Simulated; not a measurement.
## Could NbW exist in this structure?

Plane-wave DFT with scalar-relativistic PAW potentials. The crystal relaxes under PBE to Cmmm with a = 3.228 Å, b = 4.561 Å, c = 4.601 Å, 16.93 Å³/atom. No spin polarisation. Whether it is the stable form of this composition wasn't checked.

```cif
data_structure
_symmetry_space_group_name_H-M 'P 1'
_symmetry_Int_Tables_number 1
_cell_length_a 2.7936
_cell_length_b 2.7936
_cell_length_c 4.6012
_cell_angle_alpha 90.000
_cell_angle_beta 90.000
_cell_angle_gamma 109.424
_cell_volume 33.86
loop_
_atom_site_label
_atom_site_type_symbol
_atom_site_fract_x
_atom_site_fract_y
_atom_site_fract_z
_atom_site_occupancy
Nb1 Nb 0.00000 0.00000 0.00000 1
W1 W 0.50000 0.50000 0.50000 1
```

**Question.** Test it against the elements, against displacements at the zone centre and against strain.

**Answer.**
- Energy over the elements: -0.049 eV/atom (PBE, standard states in the same functional, gases uncorrected)
- Optical modes at Γ: all 3 real, 169 to 237 cm⁻¹ (LDA, no gap at this level, so no LO-TO term)
- Least eigenvalue of the elastic tensor: 72 GPa (LDA, smearing 0.15 eV on a cell relaxed with it; where the run has no gap this value hangs on mesh and smearing)

It passes all three tests. So it is a local minimum against everything tried and bound against the elements. Modes at other wave vectors, other structures and decomposition into other compounds weren't tested here. The modes and the tensor belong to cells relaxed at their own level (16.13 Å³/atom for the tensor), not to the cell shown; modes and shear constants soften as a cell grows, so the larger cell shown may fail a test that the smaller one passes.

Spin-orbit coupling is left out, which matters for the bands of heavy elements.

Timing: 7 timed runs behind this took 1.4 s to 7.3 min of wall time each (median 4.8 s), on 1 to 4 threads (processor not recorded). For example: PBE cell relaxation (2 atoms), 87 s on one thread; LDA phonon run, 2.2 min on one thread; LDA elastic-constant run (2 atoms), 7.3 min on one thread. This isn't a like-for-like benchmark. The program was a development build.
